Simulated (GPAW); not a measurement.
Crystal: ZrC.

```
Zr C
1.0
     0.00000    2.36500    2.36500
     2.36500    0.00000    2.36500
     2.36500    2.36500    0.00000
Zr C
1 1
Direct
  0.50000 0.50000 0.50000
  0.00000 0.00000 0.00000
```

```yaml
Program: GPAW 26.7.0
Task: relaxation of cell and atoms
Functional: PBEsol
Potentials_or_basis: PAW data sets generated in the run's folder for this functional
Cutoff: 800 eV
Basis: pw
k_mesh: 10 × 10 × 10
Occupations: fermi-dirac, width 0.05 eV
Spin: no spin polarisation
```

At the start: pressure -9.3 GPa; volume 13.23 Å³/atom.

Question: How do energy, volume and symmetry change on relaxing?

Answer: Over 4 steps the energy falls by 16.1 meV/atom and the volume is 12.67 Å³/atom (-4.2 %); space group Fm-3m (No. 225, to 0.05 Å).

The path:
```
step  energy change (eV)  largest force (eV/Å)  pressure (GPa)  volume (Å³)
   1              0.0000                0.0000           -9.31        26.46
   2             -0.0202                0.0000           -5.93        26.02
   3             -0.0321                0.0000            0.28        25.31
   4             -0.0322                0.0000           -0.01        25.35
```

Final structure:
```cif
data_structure
_symmetry_space_group_name_H-M 'P 1'
_symmetry_Int_Tables_number 1
_cell_length_a 3.2971
_cell_length_b 3.2971
_cell_length_c 3.2971
_cell_angle_alpha 60.000
_cell_angle_beta 60.000
_cell_angle_gamma 60.000
_cell_volume 25.35
loop_
_atom_site_label
_atom_site_type_symbol
_atom_site_fract_x
_atom_site_fract_y
_atom_site_fract_z
_atom_site_occupancy
Zr1 Zr 0.50000 0.50000 0.50000 1
C1 C 0.00000 0.00000 0.00000 1
```

Caveat: the real-space grid changes only in steps as the cell moves.

Timing: the PBEsol cell relaxation behind this (2 atoms in its input) needed 74 s (wall time) on one thread of Intel Xeon Platinum 8488C (Sapphire Rapids). The host was shared with other jobs.
